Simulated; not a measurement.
# SiO2: a test of stability by relaxation, part 4 of 4

The task, for SiO2: break the symmetry and see whether a relaxation comes back.

DFT PBE, scalar-relativistic, plane waves, PAW.

### 9 Relaxation of the disturbed structure

input.yaml

```yaml
crystal:
  lattice:
    - [5.0993027217, 0.0, 0.0]
    - [-2.5496513608, 4.4161256986, 0.0]
    - [0.0, 0.0, 8.6285743078]
  atoms:
    - { symbol: Si, position: [0.6679458299, 0.326983661, 0.9353225245] }
    - { symbol: Si, position: [0.6632623481, 0.3278261284, 0.5634739597] }
    - { symbol: Si, position: [0.3376305956, 0.6728585467, 0.0593595123] }
    - { symbol: Si, position: [0.3344986234, 0.6679342461, 0.433616831] }
    - { symbol: O, position: [0.9988307478, 0.4200444741, 0.0039109734] }
    - { symbol: O, position: [0.4146366976, 0.4173985962, 0.4978351737] }
    - { symbol: O, position: [0.5807319771, -0.0022217255, 0.5012312719] }
    - { symbol: O, position: [0.5807335922, 0.581726647, 0.0012166059] }
    - { symbol: O, position: [0.0078755286, 0.5848267495, 0.5006315209] }
    - { symbol: O, position: [0.6699294968, 0.3404914284, 0.7470053857] }
    - { symbol: O, position: [0.3268595685, 0.6644122559, 0.2537680044] }
    - { symbol: O, position: [0.4170649946, -0.0022810078, 0.0026282366] }
basis:
  ecutwfc: 420
kpoints:
  mp_grid: { grid: [6, 6, 4] }
hamiltonian:
  xc: pbe
scf:
  occupations: { method: gaussian, width: 0.05 }
output:
  forces: true
  stress: true
  eigenvalues: true
relax:
  adjacent_minimum: "off"
  f_tol: 0.01
  max_steps: 80
  cell: { stress_tol: 0.1 }
```

The run is started by

```sh
$ dft run input.yaml --threads 2 --pin off --max-ram 5120MiB --backend cpu --events-out ev --progress --plain --runs-dir out
```

The log of the run:

```text
Warning: RAYON_NUM_THREADS=2 ignored (pool sized by the plan → 2); use --threads N
Engine: dft, aarch64-unknown-linux-gnu
Pseudopotentials: kind: paw
Pseudopotential: Si, paw, valence charge 4, recommended cutoff 420 eV (normal), Si.paw
Pseudopotential: O, paw, valence charge 6, recommended cutoff 420 eV (normal), O.paw
Functional definition: PBE
  parameter kappa = 0.804
  parameter beta = 0.06672455060314922
  exchange = pbe_x(kappa = kappa, mu = beta*pi^2/3)
  correlation = pbe_c(beta = beta)
Crystal: 12 atoms, lattice volume = 194.308 Å³
Basis set: ecut = 420 eV, 3851 PW (Γ), exchange–correlation on 72×72×120 points (8 copies of the dense FFT grid, shifted against one another)
Bands: 44, of which v1, the nominal top of the filled ones, is band 32 counted from 1 (31 counted from 0)
Symmetry: 1 space group operations
Space group: P1 (ITA 1), of the structure as read, at distance tolerance 5.8e-5 Å
k-points: 76 of 144 (time reversal used)
Non-local potential: Si, projectors of the file, l = 0: 2, l = 1: 2, l = 2: 2
Non-local potential: O, projectors of the file, l = 0: 2, l = 1: 2, l = 2: 1
PAW form: soft (Blöchl's): semilocal exchange-correlation on the pseudo side does not see the compensation charge
PAW one-centre angular grid: Si, 110 points (default); XC on 64 Gauss nodes
PAW one-centre angular grid: O, 110 points (default); XC on 64 Gauss nodes
Initial density: superposition of atomic densities (neutral atoms: chi_scale 0, normalization atom), corrected by the library's trained network
Initial wavefunctions: pseudopotential atomic-orbital guess
Functional: x = pbe(κ = 0.804, μ = 0.2195149727645171), c = pbe(β = 0.06672455060314922)
SCF iter   1: F=—  HF=-7096.041073 eV  |F-HF|=—  |Δ(HF+E_count)|=         —  Δρ=1.27e-3  dr2=1.90e-3  ethr=1.77e-3  ⟨swp⟩=6.9  Hψ=17794  notcnv=0  defer=130
preconditioner: auto → Resta (q_TF=auto, 2.267 Å⁻¹)  ε∞=2.7  [insulator: Δε(μ)=5.235 eV  Ē_g=16.337 eV  σ=0.050 eV  W_gap=1.00  n_scr=36 (ndim 8)  ℏωp=21.3 eV  f_vac=0.290  D(μ)=0.00/eV (n_scr^D=0)  ε∞_Penn≈2.7]
SCF iter   2: F=—  HF=-7096.043224 eV  |F-HF|=—  |Δ(HF+E_count)|=   2.15e-3  Δρ=5.32e-4  dr2=2.16e-4  ethr=2.97e-6  ⟨swp⟩=2.1  Hψ=6244  notcnv=0  defer=236
SCF iter   3: F=—  HF=-7096.043734 eV  |F-HF|=—  |Δ(HF+E_count)|=   5.09e-4  Δρ=2.53e-4  dr2=5.91e-5  ethr=3.38e-7  ⟨swp⟩=2.0  Hψ=4647  notcnv=0  defer=236
SCF iter   4: F=—  HF=-7096.043608 eV  |F-HF|=—  |Δ(HF+E_count)|=   1.26e-4  Δρ=3.27e-5  dr2=2.21e-6  ethr=9.23e-8  ⟨swp⟩=2.2  Hψ=5404  notcnv=0  defer=236
SCF iter   5: F=—  HF=-7096.043609 eV  |F-HF|=—  |Δ(HF+E_count)|=   1.17e-6  Δρ=1.19e-5  dr2=3.41e-7  ethr=3.45e-9  ⟨swp⟩=2.0  Hψ=4818  notcnv=0  defer=236
SCF iter   6: F=—  HF=-7096.043609 eV  |F-HF|=—  |Δ(HF+E_count)|=   1.21e-7  Δρ=1.22e-5  dr2=2.14e-7  ethr=1.56e-10  ⟨swp⟩=13.5  Hψ=18569  notcnv=0
SCF iter   7: F=-7096.043609 eV  HF=-7096.043609 eV  |F-HF|=8.57e-10  |Δ(HF+E_count)|=   5.67e-8  Δρ=2.39e-6  dr2=8.17e-9  ethr=1.56e-10  ⟨swp⟩=3.0  Hψ=13457  notcnv=0
SCF 1 converged in 7 iterations: F = -7096.043609 eV  dr2 = 8.17e-9
relax step   1: F+E_penalty+E_count = -7096.04360911 eV  Δ(F+E_penalty+E_count) = +0.000e0 eV  max|allowed force component| = 3.836e0 eV/Å  Δτ_max = 0.0000 Å  P = +0.765 GPa  Ω = 194.308 Å³  (7 SCF iters, dr2 threshold 1.00e-7 eV, accepted)
Crystal: 12 atoms, lattice volume = 194.455 Å³
Initial density: handed on by an earlier stage of this run
Initial wavefunctions: those handed on with the density
iter 1 solved again at ethr=3.97e-5 eV; its pass at ethr=3.10e-3 eV (dr2=2.54e-2 eV) is discarded
SCF iter   1: F=—  HF=-7096.233494 eV  |F-HF|=—  |Δ(HF+E_count)|=         —  Δρ=3.36e-3  dr2=2.85e-2  ethr=3.97e-5  ⟨swp⟩=4.1  Hψ=14719  notcnv=0
preconditioner: auto → Resta (q_TF=auto, 2.267 Å⁻¹)  ε∞=2.7  [insulator: Δε(μ)=5.301 eV  Ē_g=16.351 eV  σ=0.050 eV  W_gap=1.00  n_scr=36 (ndim 8)  ℏωp=21.3 eV  f_vac=0.290  D(μ)=0.00/eV (n_scr^D=0)  ε∞_Penn≈2.7]
SCF iter   2: F=—  HF=-7096.224133 eV  |F-HF|=—  |Δ(HF+E_count)|=   9.36e-3  Δρ=1.33e-3  dr2=4.46e-3  ethr=3.97e-5  ⟨swp⟩=3.1  Hψ=6099  notcnv=0
SCF iter   3: F=—  HF=-7096.222587 eV  |F-HF|=—  |Δ(HF+E_count)|=   1.55e-3  Δρ=4.40e-4  dr2=3.66e-4  ethr=6.97e-6  ⟨swp⟩=2.0  Hψ=5322  notcnv=0
SCF iter   4: F=—  HF=-7096.222135 eV  |F-HF|=—  |Δ(HF+E_count)|=   4.52e-4  Δρ=1.51e-4  dr2=7.91e-5  ethr=5.72e-7  ⟨swp⟩=2.0  Hψ=5001  notcnv=0
SCF iter   5: F=—  HF=-7096.222115 eV  |F-HF|=—  |Δ(HF+E_count)|=   1.99e-5  Δρ=4.41e-5  dr2=7.45e-6  ethr=1.24e-7  ⟨swp⟩=2.6  Hψ=5151  notcnv=0
SCF iter   6: F=—  HF=-7096.222114 eV  |F-HF|=—  |Δ(HF+E_count)|=   1.17e-6  Δρ=2.86e-5  dr2=1.23e-6  ethr=1.87e-9  ⟨swp⟩=11.5  Hψ=19304  notcnv=0
SCF iter   7: F=-7096.222113 eV  HF=-7096.222113 eV  |F-HF|=5.92e-9  |Δ(HF+E_count)|=   2.71e-7  Δρ=5.01e-6  dr2=6.73e-8  ethr=1.87e-9  ⟨swp⟩=5.7  Hψ=12984  notcnv=0
SCF 2 converged in 7 iterations: F = -7096.222113 eV  dr2 = 6.73e-8
relax step   2: F+E_penalty+E_count = -7096.22211340 eV  Δ(F+E_penalty+E_count) = -1.785e-1 eV  max|allowed force component| = 2.254e0 eV/Å  Δτ_max = 0.0191 Å  P = +0.321 GPa  Ω = 194.455 Å³  energy of the carried Pulay correction = -4.388e-4 eV  (7 SCF iters, dr2 threshold 1.20e-6 eV, accepted)
Crystal: 12 atoms, lattice volume = 194.526 Å³
Basis set: ecut = 420 eV, 3853 PW (Γ), exchange–correlation on 72×72×120 points (8 copies of the dense FFT grid, shifted against one another)
iter 1 solved again at ethr=1.00e-4 eV; its pass at ethr=3.10e-3 eV (dr2=6.40e-2 eV) is discarded
SCF iter   1: F=—  HF=-7096.376391 eV  |F-HF|=—  |Δ(HF+E_count)|=         —  Δρ=5.37e-3  dr2=6.59e-2  ethr=1.00e-4  ⟨swp⟩=3.0  Hψ=16093  notcnv=0
preconditioner: auto → Resta (q_TF=auto, 2.267 Å⁻¹)  ε∞=2.7  [insulator: Δε(μ)=5.437 eV  Ē_g=16.369 eV  σ=0.050 eV  W_gap=1.00  n_scr=36 (ndim 8)  ℏωp=21.3 eV  f_vac=0.289  D(μ)=0.00/eV (n_scr^D=0)  ε∞_Penn≈2.7]
SCF iter   2: F=—  HF=-7096.355096 eV  |F-HF|=—  |Δ(HF+E_count)|=   2.13e-2  Δρ=2.30e-3  dr2=1.33e-2  ethr=1.00e-4  ⟨swp⟩=4.0  Hψ=6514  notcnv=0
SCF iter   3: F=—  HF=-7096.350340 eV  |F-HF|=—  |Δ(HF+E_count)|=   4.76e-3  Δρ=6.21e-4  dr2=9.47e-4  ethr=2.08e-5  ⟨swp⟩=3.1  Hψ=6280  notcnv=0
SCF iter   4: F=—  HF=-7096.349652 eV  |F-HF|=—  |Δ(HF+E_count)|=   6.88e-4  Δρ=4.26e-4  dr2=3.51e-4  ethr=1.48e-6  ⟨swp⟩=2.0  Hψ=5469  notcnv=0
SCF iter   5: F=—  HF=-7096.349561 eV  |F-HF|=—  |Δ(HF+E_count)|=   9.10e-5  Δρ=7.41e-5  dr2=1.19e-5  ethr=5.48e-7  ⟨swp⟩=2.0  Hψ=4991  notcnv=0
SCF iter   6: F=-7096.349562 eV  HF=-7096.349563 eV  |F-HF|=4.44e-7  |Δ(HF+E_count)|=   2.04e-6  Δρ=2.65e-5  dr2=1.14e-6  ethr=1.87e-9  ⟨swp⟩=8.7  Hψ=19783  notcnv=0
SCF 3 converged in 6 iterations: F = -7096.349562 eV  dr2 = 1.14e-6
relax step   3: F+E_penalty+E_count = -7096.34956246 eV  Δ(F+E_penalty+E_count) = -1.274e-1 eV  max|allowed force component| = 3.819e-2 eV/Å  Δτ_max = 0.0370 Å  P = +0.010 GPa  Ω = 194.526 Å³  energy of the carried Pulay correction = -6.491e-4 eV  (6 SCF iters, dr2 threshold 1.20e-6 eV, accepted)
[... from here on, the SCF cycles and remarks between the steps are left out ...]
relax step   4: F+E_penalty+E_count = -7096.34999051 eV  Δ(F+E_penalty+E_count) = -4.281e-4 eV  max|allowed force component| = 3.874e-2 eV/Å  Δτ_max = 0.0183 Å  P = +0.140 GPa  Ω = 194.450 Å³  energy of the carried Pulay correction = -4.250e-4 eV  (7 SCF iters, dr2 threshold 9.11e-8 eV, accepted)
relax step   5: F+E_penalty+E_count = -7096.35105741 eV  Δ(F+E_penalty+E_count) = -1.067e-3 eV  max|allowed force component| = 5.099e-2 eV/Å  Δτ_max = 0.0323 Å  P = +0.322 GPa  Ω = 194.313 Å³  energy of the carried Pulay correction = -1.290e-5 eV  (7 SCF iters, dr2 threshold 1.22e-7 eV, accepted)
relax step   6: F+E_penalty+E_count = -7096.35492637 eV  Δ(F+E_penalty+E_count) = -3.869e-3 eV  max|allowed force component| = 8.199e-2 eV/Å  Δτ_max = 0.0575 Å  P = +0.515 GPa  Ω = 193.928 Å³  energy of the carried Pulay correction = +1.139e-3 eV  (7 SCF iters, dr2 threshold 5.60e-7 eV, accepted)
relax step   7: F+E_penalty+E_count = -7096.37039631 eV  Δ(F+E_penalty+E_count) = -1.547e-2 eV  max|allowed force component| = 1.080e-1 eV/Å  Δτ_max = 0.1141 Å  P = +0.548 GPa  Ω = 192.551 Å³  energy of the carried Pulay correction = +5.276e-3 eV  (7 SCF iters, dr2 threshold 1.20e-6 eV, accepted)
relax step   8: F+E_penalty+E_count = -7096.39363531 eV  Δ(F+E_penalty+E_count) = -2.324e-2 eV  max|allowed force component| = 3.534e-2 eV/Å  Δτ_max = 0.1883 Å  P = -0.189 GPa  Ω = 191.551 Å³  energy of the carried Pulay correction = +8.303e-3 eV  (7 SCF iters, dr2 threshold 1.20e-6 eV, accepted)
relax step   9: F+E_penalty+E_count = -7096.40257882 eV  Δ(F+E_penalty+E_count) = -8.944e-3 eV  max|allowed force component| = 3.235e-2 eV/Å  Δτ_max = 0.0665 Å  P = +0.299 GPa  Ω = 189.399 Å³  energy of the carried Pulay correction = +1.486e-2 eV  (7 SCF iters, dr2 threshold 1.61e-7 eV, accepted)
relax step  10: F+E_penalty+E_count = -7096.32161183 eV  Δ(F+E_penalty+E_count) = +8.097e-2 eV  max|allowed force component| = 4.186e-1 eV/Å  Δτ_max = 0.1959 Å  P = -3.091 GPa  Ω = 188.697 Å³  energy of the carried Pulay correction = +1.702e-2 eV  (7 SCF iters, dr2 threshold 4.50e-7 eV, rejected (line search))
relax step  11: F+E_penalty+E_count = -7096.40233301 eV  Δ(F+E_penalty+E_count) = +2.458e-4 eV  max|allowed force component| = 4.989e-3 eV/Å  Δτ_max = 0.0276 Å  P = -0.004 GPa  Ω = 189.825 Å³  energy of the carried Pulay correction = +1.356e-2 eV  (11 SCF iters, accepted)
relax step  12: F+E_penalty+E_count = -7096.40286250 eV  Δ(F+E_penalty+E_count) = -5.295e-4 eV  max|allowed force component| = 1.750e-2 eV/Å  Δτ_max = 0.0196 Å  P = -0.041 GPa  Ω = 189.686 Å³  energy of the carried Pulay correction = +1.399e-2 eV  (8 SCF iters, accepted)
relax step  13: F+E_penalty+E_count = -7096.40278108 eV  Δ(F+E_penalty+E_count) = +8.142e-5 eV  max|allowed force component| = 3.175e-2 eV/Å  Δτ_max = 0.0175 Å  P = +0.069 GPa  Ω = 189.721 Å³  energy of the carried Pulay correction = +1.388e-2 eV  (7 SCF iters, dr2 threshold 1.91e-8 eV, accepted)
Crystal: 12 atoms, lattice volume = 189.738 Å³
iter 1 solved again at ethr=6.27e-7 eV; its pass at ethr=3.10e-3 eV (dr2=4.02e-4 eV) is discarded
SCF iter   1: F=—  HF=-7096.402952 eV  |F-HF|=—  |Δ(HF+E_count)|=         —  Δρ=6.06e-4  dr2=4.32e-4  ethr=6.27e-7  ⟨swp⟩=3.3  Hψ=15003  notcnv=0
preconditioner: auto → Resta (q_TF=auto, 2.276 Å⁻¹)  ε∞=2.7  [insulator: Δε(μ)=5.575 eV  Ē_g=16.408 eV  σ=0.050 eV  W_gap=1.00  n_scr=36 (ndim 8)  ℏωp=21.6 eV  f_vac=0.273  D(μ)=0.00/eV (n_scr^D=0)  ε∞_Penn≈2.7]
SCF iter   2: F=—  HF=-7096.402861 eV  |F-HF|=—  |Δ(HF+E_count)|=   9.09e-5  Δρ=3.13e-4  dr2=1.07e-4  ethr=6.27e-7  ⟨swp⟩=2.0  Hψ=5111  notcnv=0
SCF iter   3: F=—  HF=-7096.402846 eV  |F-HF|=—  |Δ(HF+E_count)|=   1.50e-5  Δρ=7.79e-5  dr2=7.44e-6  ethr=1.67e-7  ⟨swp⟩=2.1  Hψ=5014  notcnv=0
SCF iter   4: F=—  HF=-7096.402816 eV  |F-HF|=—  |Δ(HF+E_count)|=   3.07e-5  Δρ=2.16e-5  dr2=5.25e-7  ethr=1.16e-8  ⟨swp⟩=2.0  Hψ=5611  notcnv=0
SCF iter   5: F=-7096.402816 eV  HF=-7096.402816 eV  |F-HF|=9.93e-9  |Δ(HF+E_count)|=   1.67e-7  Δρ=5.59e-6  dr2=4.52e-8  ethr=9.84e-11  ⟨swp⟩=9.7  Hψ=18251  notcnv=0
SCF 14 converged in 5 iterations: F = -7096.402816 eV  dr2 = 4.52e-8
relax step  14: F+E_penalty+E_count = -7096.40281600 eV  Δ(F+E_penalty+E_count) = -3.492e-5 eV  max|allowed force component| = 7.237e-3 eV/Å  Δτ_max = 0.0063 Å  P = -0.008 GPa  Ω = 189.738 Å³  energy of the carried Pulay correction = +1.383e-2 eV  (5 SCF iters, dr2 threshold 6.30e-8 eV, accepted)
Initial wavefunctions: pseudopotential atomic-orbital guess (no wavefunctions were taken with the density)
iter 1 solved again at ethr=1.15e-7 eV; its pass at ethr=3.10e-3 eV (dr2=7.39e-5 eV) is discarded
SCF iter   1: F=—  HF=-7096.393264 eV  |F-HF|=—  |Δ(HF+E_count)|=         —  Δρ=2.10e-4  dr2=1.01e-5  ethr=1.15e-7  ⟨swp⟩=3.7  Hψ=27958  notcnv=0
SCF iter   2: F=—  HF=-7096.393561 eV  |F-HF|=—  |Δ(HF+E_count)|=   2.97e-4  Δρ=1.04e-4  dr2=2.64e-6  ethr=1.58e-8  ⟨swp⟩=2.0  Hψ=5173  notcnv=0
SCF iter   3: F=—  HF=-7096.393545 eV  |F-HF|=—  |Δ(HF+E_count)|=   1.67e-5  Δρ=2.53e-5  dr2=3.01e-7  ethr=4.13e-9  ⟨swp⟩=2.0  Hψ=5162  notcnv=0
SCF iter   4: F=—  HF=-7096.393547 eV  |F-HF|=—  |Δ(HF+E_count)|=   2.72e-6  Δρ=1.97e-6  dr2=2.85e-9  ethr=4.70e-10  ⟨swp⟩=2.1  Hψ=5773  notcnv=0
SCF iter   5: F=—  HF=-7096.393547 eV  |F-HF|=—  |Δ(HF+E_count)|=   4.52e-9  Δρ=7.48e-7  dr2=7.01e-10  ethr=1.00e-12  ⟨swp⟩=7.7  Hψ=14482  notcnv=0
```

Wall time 7.5 min (2 threads of Arm Neoverse V2, shared host).

It was stopped at the time limit.

### 10 Summary of results

This closing draws on all 4 parts. Changes of volume or cell count from the first structure of part 1.

```
                                                                                                  quantity                                                                                             value
                                         cost of the disturbance (test of stability by relaxation, step 3)                                                                                   2431.5 meV/atom
                       end of the relaxation, from the reference (test of stability by relaxation, step 3)                                                                                     -3.7 meV/atom
                                               final space group (test of stability by relaxation, step 3)                                                           P1 (tolerance 0.05 Å; reference P6_322)
                                                   volume change (test of stability by relaxation, step 3)                                                                                           -2.86 %
step 8, run with xc lda, occupations.method cold, occupations.width 0.3, ecutwfc left out (against step 7)  converged; the pressure goes from 0.8 to -4.6 GPa; the gap on the mesh goes from 5.24 to 5.06 eV
```

**Reading.** Test of stability by relaxation, step 3: it ends 3.7 meV/atom below the reference in P1: the more symmetric structure was not the lowest nearby. Where forces pass 15 eV/Å atoms stand far too close, the PAW spheres overlap strongly and those numbers are rough.
